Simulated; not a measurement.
Turn this script for the DFT code, driven from Python into the input file that the command-line program reads.

`dfpt_sns.py`:
```python
from dataclasses import dataclass
from pathlib import Path

import dft
import numpy as np
from pymatgen.core import Lattice, Structure
from pymatgen.io.ase import AseAtomsAdaptor


@dataclass(frozen=True)
class RunConfig:
    cutoff_ev: int = 510
    smearing: str = 'fermi_dirac'
    sigma: float = 0.01
    mesh: tuple[int, ...] = (6, 6, 4)


settings = RunConfig()

pmg_structure = Structure(
    Lattice([(2.074, -5.74, 0.0), (2.074, 5.74, 0.0), (0.0, 0.0, 4.177)]),
    ['Sn', 'Sn', 'S', 'S'],
    [
        (0.88, 0.12, 0.25),
        (0.12, 0.88, 0.75),
        (0.651, 0.349, 0.25),
        (0.349, 0.651, 0.75),
    ],
)
sns = dft.Crystal.from_ase(AseAtomsAdaptor.get_atoms(pmg_structure))

model = sns.calculation()
model = model.basis(settings.cutoff_ev)
model = model.functional(dft.Functional.LDA)
model = model.occupations(settings.smearing, width=settings.sigma)
model = model.kpoints(*settings.mesh)
model = model.phonons('dfpt', points=[(0, 0, 0), (0, 0, 0.5), (0.5, 0.5, 0.5)])
out = model.run(threads=1, runs_dir='runs')
ph = out.phonons

for q in ph.qpoints:
    thz = np.asarray(q.omega_inv_cm) / 33.35641
    print('q = ({:.2f}, {:.2f}, {:.2f})'.format(*q.q_frac), np.round(thz, 2) + 0.0, 'THz')
```

```console
$ python dfpt_sns.py
q = (0.00, 0.00, 0.00) [-3.49 -3.12 -1.65 -0.88  0.    0.    0.    3.02  4.21  4.31  5.61  6.34] THz
q = (0.00, 0.00, 0.50) [0.96 0.96 2.25 2.25 3.12 3.12 4.88 4.88 5.39 5.39 6.37 6.37] THz
q = (0.50, 0.50, 0.50) [0.94 0.94 1.61 1.61 3.47 3.47 4.77 4.77 5.11 5.11 6.82 6.82] THz
```

`input.yaml`:
```yaml
crystal:
  lattice:
    - [2.074, -5.74, 0.0]
    - [2.074, 5.74, 0.0]
    - [0.0, 0.0, 4.177]
  atoms:
    - { symbol: Sn, position: [0.8800000000000001, 0.11999999999999993, 0.25] }
    - { symbol: Sn, position: [0.12000000000000001, 0.88, 0.75] }
    - { symbol: S, position: [0.651, 0.349, 0.25] }
    - { symbol: S, position: [0.349, 0.651, 0.75] }
basis:
  ecutwfc: 510.0
kpoints:
  mp_grid:
    grid: [6, 6, 4]
hamiltonian:
  xc: lda
scf:
  occupations:
    method: fermi_dirac
    width: 0.01
phonons:
  method: dfpt
  qpoints:
    - [0.0, 0.0, 0.0]
    - [0.0, 0.0, 0.5]
    - [0.5, 0.5, 0.5]
```

Reading the output:
- The cell isn't relaxed first, so the values belong to this volume.
- A negative frequency stands for an imaginary mode.
- Of the deposited cell: it was measured well above room temperature.
- This is a high-temperature or high-pressure form, not the ambient phase.
- No non-analytic term is added, so at the zone centre the longitudinal optical modes of a polar crystal aren't split off.
- The structure is a deposited one; some such entries were measured under pressure or heat, so a shift against it needn't be the functional's error alone.
- The structure is taken as given; imaginary modes can come from an unrelaxed or unstable start.
- The whole script took 4.9 min on 1 thread of Arm Neoverse V1, on a shared host, peak memory 0.81 GiB.

(Lines on the test bed's own set-up are left out of the output.)
